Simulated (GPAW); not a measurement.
# TiSe2 (P-3m1) in GPAW: a series of runs

One crystal, TiSe2, is run at these levels: M06-L, SCAN, LDA, revPBE; tasks: band structure.

The COD entry that gives the cell may itself be a prediction, so a difference from it is no test against experiment.

Program: GPAW 26.7.0. These are calculated values, not measurements. Logs are shortened: lines on timing, memory, paths and dates and some standing lists are left out, and cuts for length are marked. The log counts tension as positive stress, the text compression.

### Step 1. The crystal as given

It takes space group P-3m1 (No. 164, trigonal). Conventional cell: a = 3.536 Å, b = 3.536 Å, c = 6.004 Å, α = 90.00°, β = 90.00°, γ = 120.00°. Se (site symmetry 3m) has 3 Ti at 2.55 Å as nearest neighbours. Ti (site symmetry -3m) is surrounded by 6 Se at 2.55 Å.

### Step 2. Band structure, M06-L, spin-orbit coupling, no magnetisation

The input, run.py:

```python
import numpy as np
from ase.dft.bandgap import bandgap
from ase.io import read, write
from ase.units import GPa
from gpaw import GPAW, PW
from gpaw.spinorbit import soc_eigenstates

atoms = read('POSCAR')

calc = GPAW(mode=PW(600),
            xc='M06-L',
            kpts={'size': (6, 6, 3), 'gamma': True},
            occupations={'name': 'fermi-dirac', 'width': 0.05},
            nbands=24,
            convergence={'density': 1e-05, 'energy': 1e-05},
            maxiter=150,
            txt='gpaw.txt')
atoms.calc = calc
energy = atoms.get_potential_energy()
forces = atoms.get_forces()
stress = atoms.get_stress()
calc.write('gs.gpw')
write('result.traj', atoms)
print(f'Energy: {energy:.6f} eV')
print('Forces (eV/A):')
print(forces.round(4))
print('Stress (GPa):', (stress / GPa).round(3))
print('Fermi level:', round(calc.get_fermi_level(), 4), 'eV')
print(f'Gap: {bandgap(calc)[0]:.4f} eV, direct: {bandgap(calc, direct=True)[0]:.4f} eV')

path = atoms.cell.bandpath('GMKGALHA,LM,KH', npoints=100, eps=1e-4)
bs_calc = calc.fixed_density(kpts=path, symmetry='off', nbands=38,
                             convergence={'bands': 'CBM+6.0', 'eigenstates': 1e-6}, txt='bands.txt')
bs = bs_calc.band_structure()
bs.write('bs.json')
print(f'Gap on the path: {bandgap(bs_calc)[0]:.4f} eV')

soc = soc_eigenstates(bs_calc, theta=90, phi=0, ignore_xc_potential=True)
np.savetxt('soc_bands.dat', soc.eigenvalues(), fmt='%.4f')
mesh = soc_eigenstates('gs.gpw', theta=90, phi=0, ignore_xc_potential=True)
np.savetxt('soc_mesh.dat', mesh.eigenvalues(), fmt='%.4f')
print('Fermi level with spin-orbit coupling:', round(mesh.fermi_level, 4), 'eV')
```

The input, POSCAR:

```
TiSe2
1.0
    3.5360000000      0.0000000000      0.0000000000
   -1.7680000000      3.0622658278      0.0000000000
    0.0000000000      0.0000000000      6.0040000000
Se Ti
2 1
Direct
    0.6666666667      0.3333333333      0.7448000000
    0.3333333333      0.6666666667      0.2552000000
    0.0000000000      0.0000000000      0.0000000000
```

Potentials or basis: GPAW PAW data sets (gpaw-data 1.2.1), pw.

Launch:

```sh
$ OMP_NUM_THREADS=1 python run.py
```

gpaw.txt:

```text
__  _  _
 | _ |_)|_||  |
 |__||  | ||/\| - 26.7.0

Input parameters:
  mode=PW(ecut=600.0),
  convergence={'density': 1e-05, 'energy': 1e-05},
  kpts=MonkhorstPack(size=(6, 6, 3), gamma=True),
  maxiter=150,
  nbands=24,
  occupations=Occupations(name='fermi-dirac', width=0.05),
  xc=XC(name='M06-L')

Diagonalizing LCAO Hamiltonian
Converting LCAO to pw mode

            Se

         Se

       Ti

Atoms  # Å, Bohr magnetons
|   | symbol |         x |        y |        z |    initial magnetic moments |
|---|--------|-----------|----------|----------|-----------------------------|
| 0 |     Se |  1.768000 | 1.020755 | 4.471779 | ( 0.0000,  0.0000,  0.0000) |
| 1 |     Se | -0.000000 | 2.041511 | 1.532221 | ( 0.0000,  0.0000,  0.0000) |
| 2 |     Ti |  0.000000 | 0.000000 | 0.000000 | ( 0.0000,  0.0000,  0.0000) |

Unit cell  # Å
| periodic |         x |        y |        z |  lengths |     angles |
|----------|-----------|----------|----------|----------|------------|
|      yes |  3.536000 | 0.000000 | 0.000000 | 3.536000 |  90.000000 |
|      yes | -1.768000 | 3.062266 | 0.000000 | 3.536000 |  90.000000 |
|      yes |  0.000000 | 0.000000 | 6.004000 | 6.004000 | 120.000000 |

Number of symmetries: 12
Symmetry operations  # r_c * U_cc + t_c -> r_c
|    | kind |            matrix            |
|----|------|------------------------------|
|  0 |  σ   |  1, 1, 0,  0,-1, 0,  0, 0, 1 |
|  1 |  S6  |  1, 1, 0, -1, 0, 0,  0, 0,-1 |
|  2 |  E   |  1, 0, 0,  0, 1, 0,  0, 0, 1 |
|  3 |  C2  |  1, 0, 0, -1,-1, 0,  0, 0,-1 |
|  4 |  C2  |  0, 1, 0,  1, 0, 0,  0, 0,-1 |
|  5 |  C3  |  0, 1, 0, -1,-1, 0,  0, 0, 1 |
|  6 |  S6  |  0,-1, 0,  1, 1, 0,  0, 0,-1 |
|  7 |  σ   |  0,-1, 0, -1, 0, 0,  0, 0, 1 |
|  8 |  σ   | -1, 0, 0,  1, 1, 0,  0, 0, 1 |
|  9 |  i   | -1, 0, 0,  0,-1, 0,  0, 0,-1 |
| 10 |  C3  | -1,-1, 0,  1, 0, 0,  0, 0, 1 |
| 11 |  C2  | -1,-1, 0,  0, 1, 0,  0, 0,-1 |

BZ-sampling:
  Number of BZ points: 108
  Number of IBZ points: 17

  Monkhorst-Pack size: [6, 6, 3]
  Monkhorst-Pack shift: [0.08333333333333333, 0.08333333333333333, 0.0]

K-points  # in reciprocal-cell coordinates
|     |                                coordinates |     weight |
|-----|--------------------------------------------|------------|
|   0 | (  0.00000000,   0.00000000,   0.00000000) | 0.00925926 |
|   1 | (  0.00000000,   0.00000000,   0.33333333) | 0.01851852 |
|   2 | (  0.16666667,   0.00000000,  -0.33333333) | 0.05555556 |
|   3 | (  0.16666667,   0.00000000,   0.00000000) | 0.05555556 |
|   4 | (  0.16666667,   0.00000000,   0.33333333) | 0.05555556 |
|   5 | (  0.33333333,  -0.16666667,   0.00000000) | 0.05555556 |
|   6 | (  0.33333333,  -0.16666667,   0.33333333) | 0.11111111 |
|   7 | (  0.33333333,   0.00000000,  -0.33333333) | 0.05555556 |
|   8 | (  0.33333333,   0.00000000,   0.00000000) | 0.05555556 |
|   9 | (  0.33333333,   0.00000000,   0.33333333) | 0.05555556 |
| ... |                                            |            |
|  16 | (  0.50000000,   0.50000000,   0.33333333) | 0.05555556 |

Plane wave coefficients: 2193
Cutoff: 600.0 eV

Spin-components: 1 (collinear spins)
Bands:           24
Projectors:      16
Spin-degeneracy: 2
Datatype:        complex128

Parallelization:
  kpt:    1
  domain: 1
  band:   1

Density:
  Valence electrons: 24.0
  Components: 1
  Grid points: [20 20 35]
  Charge: 0.0  # |e|

Potential:
  Grid points: [20 20 35]

species:
  Se:
    name:    Selenium
    Z:       34.0
    valence: 6
    core:    28
    charge:  0.0  # [|e|]
    compensation charges:
      type: gauss
      rc: 0.27  # [Å]
      lmax: 2
    cutoffs:
      filter: 1.77  # [Å]
      core: 2.67  # [Å]
    projectors
    | kind |    occ | energy [eV] | rcut [Å] |
    |------|--------|-------------|----------|
    |   4s |  2.000 |     -17.277 |    0.847 |
    |   4p |  4.000 |      -6.512 |    1.005 |
    |    s |        |       9.935 |    0.847 |
    |    p |        |      20.699 |    1.005 |
    |    d |        |       0.000 |    0.847 |

    Using partial waves for Se as LCAO basis

  Ti:
    name:    Titanium
    Z:       22.0
    valence: 12
    core:    10
    charge:  0.0  # [|e|]
    compensation charges:
      type: gauss
      rc: 0.38  # [Å]
      lmax: 2
    cutoffs:
      filter: 2.23  # [Å]
      core: 1.02  # [Å]
    projectors
    | kind |    occ | energy [eV] | rcut [Å] |
    |------|--------|-------------|----------|
    |   3s |  2.000 |     -62.623 |    1.270 |
    |   4s |  2.000 |      -4.466 |    1.270 |
    |   3p |  6.000 |     -38.862 |    1.058 |
    |   4p |  0.000 |      -1.466 |    1.058 |
    |   3d |  2.000 |      -4.258 |    1.058 |
    |    d |        |      22.953 |    1.058 |

    Using partial waves for Ti as LCAO basis

Reference energy: -155431.078543  # eV

eigensolver:
  PPCG
  Converge bands: occupied
  niter=2

density mixing:
  MSR1-Mixer
  Pratt-step length: 0.05
  Maximum mixing coefficient: 0.75
  Old densities: 10
  SVD Regularization: 0.005
  Good broyden scale: 1.0
  Trust region scale: 1.0
  Backstep threshold: 4.0
  History deletion threshold: 6.0
  Fourier metric: weight=20.0, sigma=0.015

occupation numbers:
  Fermi-Dirac:
    width: 0.0500  # eV

poisson solver:
  ecut: 4800.0  # eV

xc functional:
  name: M06-L with 2 nearest neighbor stencil

convergence criteria:
- Maximum integral of absolute [dens]ity change: 1e-05 electrons / valence electron
- Maximum [total energy] change in last 3 cyles: 1e-05 eV / valence electron
- Maximum integral of absolute [eigenst]ate change: 4e-08 eV^2 / valence electron
maximum number of iterations: 150

SCF iterations
|iter     | |      energy | eigst |  dens |
|---------|-|-------------|-------|-------|
|iter:   1| |  229.265557 | +3.86 |       |
|iter:   2| |-20504.629861 | +6.93 | -0.23 |
|iter:   3| |  107.729881 | +2.85 | -0.46 |
|iter:   4| |  -39.609551 | +1.03 | -0.67 |
|iter:   5| |  -36.114467 | -0.69 | -0.54 |
|iter:   6| |  -34.643128 | -1.45 | -0.79 |
|iter:   7| |  -34.957094 | -1.33 | -1.24 |
|iter:   8| |  -34.839033 | -2.35 | -1.22 |
|iter:   9| |  -34.790150 | -2.09 | -1.28 |
|iter:  10| |  -34.898647 | -2.14 | -1.61 |
|iter:  11| |  -34.934476 | -2.69 | -1.86 |
|iter:  12| |  -34.960967 | -2.73 | -2.13 |
|iter:  13| |  -34.963277 | -3.76 | -2.69 |
|iter:  14| |  -34.964648 | -3.81 | -2.94 |
|iter:  15| |  -34.964671 | -5.29 | -3.33 |
|iter:  16| |  -34.964723c| -5.16 | -3.87 |
|iter:  17| |  -34.964803c| -5.50 | -4.32 |
|iter:  18| |  -34.964695c| -5.81 | -4.58 |
|iter:  19| |  -34.964692c| -6.88 | -4.78 |
|iter:  20| |  -34.964692c| -7.94c| -5.21c|

Converged in 20 steps
Energy contributions relative to reference atoms: (reference = -155431.078543)

Energy contributions:
  Kinetic:          30.247081
  Coulomb:         -32.301503
  Zero:              1.413363
  External:          0.000000
  Xc:              -34.318713
  Entropy:          -0.009840
  Spinorbit:         0.000000
  ----------------------------
  Free energy:     -34.969612
  Extrapolated:    -34.964692

dipole moment: (-5.642689, -9.773425, -19.162165)  # |e|*Ang

Fermi level: 6.509
Eigenvalues  # (at kpt = [0.000, 0.000, 0.000])
| band index |      eig [eV] | occ [0-2] |
|------------|---------------|-----------|
|          0 |       -54.467 |     2.000 |
|          1 |       -29.146 |     2.000 |
|          2 |       -29.128 |     2.000 |
|          3 |       -29.124 |     2.000 |
|          4 |        -8.028 |     2.000 |
|          5 |        -6.565 |     2.000 |
[... 9 lines left out ...]
|         15 |        10.005 |     0.000 |
|         16 |        10.006 |     0.000 |
|        ... |               |           |
|         23 |        18.940 |     0.000 |

No gap
No difference between direct/indirect transitions

Forces  # eV/Ang
|       x |       y |        z |
|---------|---------|----------|
| 0.00000 | 0.00000 | -0.32602 |  # Se   0
| 0.00000 | 0.00000 |  0.32602 |  # Se   1
| 0.00000 | 0.00000 |  0.00000 |  # Ti   2

Stress tensor  # eV/Ang^3
|         x |         y |         z |
|-----------|-----------|-----------|
| -0.002579 | -0.000000 |  0.000000 |
| -0.000000 | -0.002579 |  0.000000 |
|  0.000000 |  0.000000 | -0.022700 |

# Writing to gs.gpw (mode='')
```

Wall time 2.5 min (1 thread of Intel Xeon Platinum 8488C (Sapphire Rapids), shared host); peak memory 0.5 GiB.

Results:

| Quantity | Value |
| --- | --- |
| Free energy | -34.9696 eV |
| Pressure | 1.5 GPa |
| Largest force | 0.326 eV/Å |
| Band gap along the path | none (metal or under the smearing width) |

Forces on the atoms (eV/Å):
```
Se   0.000  0.000 -0.326
Se   0.000  0.000  0.326
Ti   0.000  0.000  0.000
```

Levels at the corners of the path, in eV from the Fermi level:
| point | band 22 | band 23 | band 24 | band 25 | band 26 | band 27 |
| --- | --- | --- | --- | --- | --- | --- |
| Γ | 0.38 | 0.51 | 0.51 | 0.52 | 0.52 | 0.52 |
| M | -2.42 | -1.52 | -1.52 | 0.13 | 0.13 | 1.40 |
| K | -2.70 | -2.51 | -2.51 | 1.15 | 1.15 | 1.64 |
| Γ | 0.38 | 0.51 | 0.51 | 0.52 | 0.52 | 0.52 |
| A | 0.00 | 0.32 | 0.32 | 0.50 | 0.50 | 0.51 |
| L | -1.39 | -1.07 | -1.07 | -0.14 | -0.14 | 1.40 |
| H | -2.19 | -2.15 | -2.15 | 1.16 | 1.16 | 1.27 |
| A | 0.00 | 0.32 | 0.32 | 0.50 | 0.50 | 0.51 |
| L | -1.39 | -1.07 | -1.07 | -0.14 | -0.14 | 1.40 |
| M | -2.42 | -1.52 | -1.52 | 0.13 | 0.13 | 1.40 |
| K | -2.70 | -2.51 | -2.51 | 1.15 | 1.15 | 1.64 |
| H | -2.19 | -2.15 | -2.15 | 1.16 | 1.16 | 1.27 |

Caveat: spin-orbit coupling was added after a scalar SCF, so levels and gaps hold it while energy, forces, pressure and moments don't; this program's spin-orbit splittings come out too wide for heavy elements; the PAW data sets were made with another functional, which shifts forces and pressure a little.

[end of part 1 of 2]
